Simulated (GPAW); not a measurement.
Crystal: Bi.

```xyz
1
Lattice="-1.9814 1.9814 1.9814 1.9814 -1.9814 1.9814 1.9814 1.9814 -1.9814" Properties=species:S:1:pos:R:3 pbc="T T T"
Bi    0.0000    0.0000    0.0000
```

This isn't the form of Bi at room conditions, which is rhombohedral.

* Program: GPAW 26.7.0
* Task: relaxation of cell and atoms
* Functional: PBEsol
* Dispersion: D3(BJ)
* Potentials or basis: PAW data sets generated in the run's folder for this functional
* Cutoff: 600 eV
* Basis: pw
* k mesh: 9 × 9 × 9
* Occupations: fermi-dirac, width 0.05 eV
* Spin: no spin polarisation

At the start: pressure -4.9 GPa; volume 31.12 Å³/atom.

Task: How do energy, volume and symmetry change on relaxing?

Result: Over 4 steps the energy falls by 43.2 meV/atom and the volume is 28.44 Å³/atom (-8.6 %); space group Im-3m (No. 229, to 0.05 Å).

The path:
```
step  energy change (eV)  largest force (eV/Å)  pressure (GPa)  volume (Å³)
   1              0.0000                0.0000           -4.92        31.12
   2             -0.0302                0.0000           -2.88        29.87
   3             -0.0432                0.0000            0.23        28.33
   4             -0.0432                0.0000           -0.01        28.44
```

Final structure:
```xyz
1
Lattice="-1.9229 1.9229 1.9229 1.9229 -1.9229 1.9229 1.9229 1.9229 -1.9229" Properties=species:S:1:pos:R:3 pbc="T T T"
Bi    0.0000    0.0000    0.0000
```

Caveat: the real-space grid changes only in steps as the cell moves; pairwise dispersion overbinds metals, which lowers pressure and volume.

The PBEsol+D3(BJ) cell relaxation behind this needed 36 s of wall time on one thread of Intel Xeon Platinum 8488C (Sapphire Rapids). The host was shared with other jobs.
